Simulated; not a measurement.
The crystal of CoSi2 (Fm-3m), relaxed at this level, has 12.83 Å³/atom and no gap on the mesh:

```yaml
crystal:
  lattice:
    - [0.00000, 2.67992, 2.67992]
    - [2.67992, 0.00000, 2.67992]
    - [2.67992, 2.67992, 0.00000]
  atoms:
    - { symbol: Co, position: [0.00000, 0.00000, 0.00000] }
    - { symbol: Si, position: [0.25000, 0.25000, 0.25000] }
    - { symbol: Si, position: [0.75000, 0.75000, 0.75000] }
```

From a supercell of 24 atoms with 16 Si sites, Si atoms were taken out at random (neutral cells). Vacancies this close interact, so the results aren't those of isolated ones. Each cell was relaxed without symmetry on coarser meshes and computed once more; the crystal stands on its own mesh of 14×14×14. Theory: DFT PBE, scalar-relativistic, plane waves, PAW.

Cutoff 420 eV; k points 6×6×6 on the computed 23-atom cell (Γ-centred); Gaussian smearing, width 0.10 eV; no spin polarisation. Other cells take the settings in the table.

The relaxation ran on 2×2×2 (shifted) k points with a smearing of 0.1 eV, from sites shaken by 0.02 Å.

Problem. What do the vacancies cost, and what do they do to volume and gap?

Solution. One draw a row:

| atoms removed | energy a vacancy, Si at its standard state (eV) | cell volume / perfect | gap on mesh (eV) | k mesh | P (GPa) | largest force (eV/Å) |
| --- | --- | --- | --- | --- | --- | --- |
| 1 | 2.44 | 0.992 | 0.00 | 6×6×6 | -0.1 | 0.23 |
| 3 | 2.06 | 0.955 | 0.00 | 3×4×4 | -0.1 | 0.23 |
| 4 | 0.87 | 0.782 | 0.00 | 6×6×6 | -0.4 | 0.14 |

In the cell with 4 removed, atoms moved by over 0.9 Å or the cell stretched by over 10 %: the lattice didn't survive, so the figure per defect isn't a defect energy.

The k mesh is coarse. Spin polarisation was left out, and a magnetic state may lie lower.

Cost: 6 runs of about 63 core-minutes in all (earlier runs that led there not counted), on Intel Xeon Platinum 8375C (Ice Lake) (shared hosts).